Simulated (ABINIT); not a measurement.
# TaS2 (P-3m1) in ABINIT: further runs, part 2 of 2

ABINIT 10.8.3 (patched build).

**3. Relaxation of cell and atoms, PBEsol**

File run.abi:

```
# Pseudopotentials
pp_dirpath "./"
pseudos "Ta.GGA_PBE-JTH.xml, S.GGA_PBE-JTH.xml"

# Structure
acell 3*1.0
rprim
     6.3305825175     0.0000000000     0.0000000000
    -3.1652912587     5.4824452809     0.0000000000
     0.0000000000     0.0000000000    11.0737950903
ntypat 2
znucl 73 16
natom 3
typat 1 2 2
chkprim 0
chksymtnons 0
tolsym 1.0e-6
xred
            0.0            0.0            0.0
            2/3            1/3            3/4
            1/3            2/3            1/4

# Plane-wave basis
ecut 20.0
pawecutdg 40.0
ecutsm 0.5

# k points
kptopt 1
ngkpt 7 7 4
nshiftk 1
shiftk 0.0 0.0 0.0

# Exchange and correlation
ixc -116133

# Bands and occupations
nband 17
occopt 3
tsmear 0.05 eV

# SCF cycle
nstep 80
tolvrs 1.0e-10

# Output
iomode 3
prteig 0
prtebands 0
prtwf 0
prtden 0

# Relaxation
ionmov 2
optcell 2
ntime 50
tolmxf 2.0e-5
dilatmx 1.08
```

Potentials or basis: JTH PAW PBE v2.0.

Started as:

```sh
$ abinit run.abi > log 2>&1
```

run.abo:

```text
.Version 10.8.3 of ABINIT
 Symmetries : space group P-3 m 1 (#164); Bravais hP (primitive hexag.)
================================================================================
 Values of the parameters that define the memory need of the present run
     intxc =       0    ionmov =       2      iscf =      17    lmnmax =      18
     lnmax =       6     mgfft =      50  mpssoang =       3    mqgrid =    3405
     natom =       3  nloc_mem =       2    nspden =       1   nspinor =       1
    nsppol =       1      nsym =      12    n1xccc =       1    ntypat =       2
    occopt =       3   xclevel =       2
       mpw =        2085          nfft =       45000          nkpt =          28
 PAW method is used; the additional fine FFT grid is defined by:
   mgfftf=        72    nfftf =    115200
================================================================================
================================================================================

--------------------------------------------------------------------------------
------------- Echo of variables that govern the present computation ------------
--------------------------------------------------------------------------------
 -outvars: echo values of preprocessed input variables --------
            acell      1.0000000000E+00  1.0000000000E+00  1.0000000000E+00 Bohr
              amu      1.80947900E+02  3.20660000E+01
          chkprim           0
      chksymtnons           0
          dilatmx      1.08000000E+00
             ecut      2.00000000E+01 Hartree
           ecutsm      5.00000000E-01 Hartree
           ionmov           2
              ixc     -116133
         kptrlatt        7    0    0      0    7    0      0    0    4
          kptrlen      4.42951804E+01
            natom           3
            nband          17
            ngfft          30      30      50
          ngfftdg          40      40      72
             nkpt          28
            nstep          80
             nsym          12
            ntime          50
           ntypat           2
           occopt           3
          optcell           2
        pawecutdg      4.00000000E+01 Hartree
         pawxcdev           0
           prtden           0
        prtebands           0
           prteig           0
            prtwf           0
            rprim      6.3305825175E+00  0.0000000000E+00  0.0000000000E+00
                      -3.1652912587E+00  5.4824452809E+00  0.0000000000E+00
                       0.0000000000E+00  0.0000000000E+00  1.1073795090E+01
          spgroup         164
           tolmxf      2.00000000E-05
           tolsym      1.00000000E-06
           tolvrs      1.00000000E-10
           tsmear      1.83746611E-03 Hartree
            typat      1  2  2
           useylm           1
           xangst      0.0000000000E+00  0.0000000000E+00  0.0000000000E+00
                       1.6749999989E+00  9.6706170024E-01  4.3949999970E+00
                       1.7639179823E-11  1.9341234005E+00  1.4649999990E+00
            xcart      0.0000000000E+00  0.0000000000E+00  0.0000000000E+00
                       3.1652912588E+00  1.8274817603E+00  8.3053463177E+00
                       3.3333218952E-11  3.6549635206E+00  2.7684487726E+00
             xred      0.0000000000E+00  0.0000000000E+00  0.0000000000E+00
                       6.6666666667E-01  3.3333333333E-01  7.5000000000E-01
                       3.3333333333E-01  6.6666666667E-01  2.5000000000E-01
            znucl       73.00000   16.00000

================================================================================

 chkinp: Checking input parameters for consistency.

[... 1762 lines left out ...]
================================================================================

 ----iterations are completed or convergence reached----

 Mean square residual over all n,k,spin=   21.868E-14; max=  23.882E-12
 reduced coordinates (array xred) for    3 atoms
      -0.000000000000     -0.000000000000     -0.000000000000
       0.666666666667      0.333333333333      0.737447394756
       0.333333333333      0.666666666667      0.262552605244
 rms dE/dt=  2.2945E-05; max dE/dt=  4.8674E-05; dE/dt below (all hartree)
    1       0.000000000000      0.000000000000      0.000000000000
    2       0.000000000000      0.000000000000     -0.000048674089
    3       0.000000000000     -0.000000000000      0.000048674089

 cartesian coordinates (angstrom) at end:
    1     -0.00000000000000    -0.00000000000000    -0.00000000000000
    2      1.65929163160897     0.95799247016698     4.33283133547775
    3      0.00000000001747     1.91598494033395     1.54261329458844

 cartesian forces (hartree/bohr) at end:
    1      0.00000000000000     0.00000000000000    -0.00000000000000
    2     -0.00000000000000    -0.00000000000000     0.00000438387567
    3     -0.00000000000000     0.00000000000000    -0.00000438387567
 frms,max,avg= 2.0665788E-06 4.3838757E-06   0.000E+00  0.000E+00  0.000E+00 h/b

 cartesian forces (eV/Angstrom) at end:
    1      0.00000000000000     0.00000000000000    -0.00000000000000
    2     -0.00000000000000    -0.00000000000000     0.00022542795074
    3     -0.00000000000000     0.00000000000000    -0.00022542795074
 frms,max,avg= 1.0626776E-04 2.2542795E-04   0.000E+00  0.000E+00  0.000E+00 e/A
 length scales=  6.271213493470  6.271213493438 11.102981218761 bohr
              =  3.318583263200  3.318583263183  5.875444630066 angstroms
 Fermi (or HOMO) energy (hartree) =   0.17582   Average Vxc (hartree)=  -0.40403
 Eigenvalues (hartree) for nkpt=  28  k points:
 kpt#   1, nband= 17, wtk=  0.00510, kpt=  0.0000  0.0000  0.0000 (reduced coord)
  -2.35032   -1.11720   -1.11546   -1.11546   -0.37633   -0.30263   -0.08522    0.03750
   0.03750    0.13207    0.15701    0.15701    0.17251    0.18307    0.18307    0.31566
   0.31566
      occupation numbers for kpt#   1
   2.00000    2.00000    2.00000    2.00000    2.00000    2.00000    2.00000    2.00000
   2.00000    2.00000    1.99993    1.99993    1.71664    0.03787    0.03787    0.00000
   0.00000
 prteigrs : prtvol=0 or 1, do not print more k-points.

--- !EnergyTerms
iteration_state     : {dtset: 1, itime: 16, icycle: 1, }
comment             : Components of total free energy in Hartree
kinetic             :  1.48807761501388E+01
hartree             :  1.93449962469999E+01
xc                  : -1.54410741814061E+01
Ewald energy        : -5.69566593878881E+01
psp_core            :  5.51216473472346E+00
local_psp           : -3.49562037677374E+01
PAW spherical_terms : -1.21411622297011E+01
internal            : -7.97571624348706E+01
'-kT*entropy'       : -5.79548226191880E-04
total_energy        : -7.97577419830968E+01
total_energy_eV     : -2.17031872320934E+03
...

--- !EnergyTermsDC
iteration_state     : {dtset: 1, itime: 16, icycle: 1, }
comment             : '"Double-counting" decomposition of free energy'
band_energy         : -1.21618938740222E+01
Ewald energy        : -5.69566593878881E+01
psp_core            :  5.51216473472346E+00
xc_dc               : -2.31494627549257E+01
PAW spherical_terms :  6.99868932988540E+00
internal            : -7.97571619522272E+01
'-kT*entropy'       : -5.79548226191880E-04
total_energy_dc     : -7.97577415004534E+01
total_energy_dc_eV  : -2.17031871007595E+03
...

--- !EnergyTermsWithPAWCore
iteration_state     : {dtset: 1, itime: 16, icycle: 1, }
comment             : 'Components of total free energy, including PAW core contributions'
Total energy        : -1.63975849158587E+04
Total energy DC     : -1.63975849153760E+04
Total energy (eV)   : -4.46201016646702E+05
Total energy DC (eV): -4.46201016633568E+05
...

 rms coord change=  5.9174E-03   atom, delta coord (reduced):
     1       -0.000000000000     -0.000000000000     -0.000000000000
     2        0.000000000000      0.000000000000     -0.012552605244
     3        0.000000000000      0.000000000000      0.012552605244

 Cartesian components of stress tensor (hartree/bohr^3)
  sigma(1 1)=  3.56713262E-08  sigma(3 2)=  0.00000000E+00
  sigma(2 2)=  3.56713722E-08  sigma(3 1)=  0.00000000E+00
  sigma(3 3)=  7.11423676E-08  sigma(2 1)= -1.32939469E-13

-Cartesian components of stress tensor (GPa)         [Pressure= -1.3974E-03 GPa]
- sigma(1 1)=  1.04948665E-03  sigma(3 2)=  0.00000000E+00
- sigma(2 2)=  1.04948800E-03  sigma(3 1)=  0.00000000E+00
- sigma(3 3)=  2.09308072E-03  sigma(2 1)= -3.91121420E-09

== END DATASET(S) ==============================================================
================================================================================

 -outvars: echo values of variables after computation  --------
            acell      6.2712134935E+00  6.2712134934E+00  1.1102981219E+01 Bohr
           etotal     -7.9757741500E+01
            fcart      2.8624393306E-29  4.9578903542E-29 -2.8234431575E-22
                      -1.4312196653E-29 -1.2394725886E-28  4.3838756715E-06
                      -1.4312196653E-29  7.4368355313E-29 -4.3838756715E-06
            rprim      1.0000000000E+00  0.0000000000E+00  0.0000000000E+00
                      -4.9999999999E-01  8.6602540379E-01  0.0000000000E+00
                       0.0000000000E+00  0.0000000000E+00  1.0000000000E+00
           strten      3.5671326245E-08  3.5671372219E-08  7.1142367592E-08
                       0.0000000000E+00  0.0000000000E+00 -1.3293946870E-13
           xangst     -1.1169637663E-27 -2.5476139802E-27 -2.0631914562E-18
                       1.6592916316E+00  9.5799247017E-01  4.3328313355E+00
                       1.7474052411E-11  1.9159849403E+00  1.5426132946E+00
             xred     -7.7979944401E-28 -8.8644189441E-28 -3.5115494845E-19
                       6.6666666667E-01  3.3333333333E-01  7.3744739476E-01
                       3.3333333333E-01  6.6666666667E-01  2.6255260524E-01
 Calculation completed.
```

Hardware: 1 thread of Intel Xeon at 2.70GHz, shared host.

Results:

* Free energy: -2170.3187 eV
* Relaxed volume: 18.68 Å³/atom
* Relaxed cell: a = 3.319 Å, b = 3.319 Å, c = 5.875 Å, α = 90.00°, β = 90.00°, γ = 120.00°
* Space group after relaxing (to 0.05 Å): P-3m1 (No. 164)
* Energy gained by relaxing: 22.3 meV/atom
* Ionic steps: 16
* Pressure after relaxing: 0.0 GPa
* Band gap on the k mesh: none (metal or under the smearing width)

Step by step:
| step | energy change (eV) | largest force (eV/Å) | pressure (GPa) | volume (Å³) |
| --- | --- | --- | --- | --- |
| 1 | 0.0000 | 0.9839 | 4.58 | 56.95 |
| 2 | -0.0355 | 0.5662 | 1.61 | 57.75 |
| 3 | -0.0515 | 0.1457 | -1.05 | 58.40 |
| 4 | -0.0551 | 0.0669 | -1.31 | 58.34 |
| 5 | -0.0626 | 0.0453 | -1.05 | 57.72 |
| 6 | -0.0639 | 0.0025 | -0.42 | 57.38 |
| 7 | -0.0642 | 0.0441 | -0.05 | 57.22 |
| 8 | -0.0643 | 0.0565 | 0.05 | 57.16 |
| 9 | -0.0650 | 0.0902 | 0.35 | 56.87 |
| 10 | -0.0658 | 0.0967 | 0.54 | 56.48 |
| 11 | -0.0664 | 0.0659 | 0.40 | 56.26 |
| 12 | -0.0667 | 0.0170 | 0.09 | 56.16 |
| 13 | -0.0668 | 0.0007 | -0.01 | 56.10 |
| 14 | -0.0668 | 0.0008 | -0.01 | 56.06 |
| 15 | -0.0668 | 0.0013 | 0.00 | 56.02 |
| 16 | -0.0668 | 0.0002 | 0.00 | 56.04 |

Final structure:
```xyz
3
Lattice="3.3186 0.0000 0.0000 -1.6593 2.8740 0.0000 0.0000 0.0000 5.8754" Properties=species:S:1:pos:R:3 pbc="T T T"
Ta    0.0000    0.0000    0.0000
S     1.6593    0.9580    4.3328
S     0.0000    1.9160    1.5426
```

Caveat: the PAW data sets were made with another functional, which shifts forces and pressure a little; this functional lacks dispersion, which binds the layers, so the pressure and a relaxed spacing across them are unreliable.
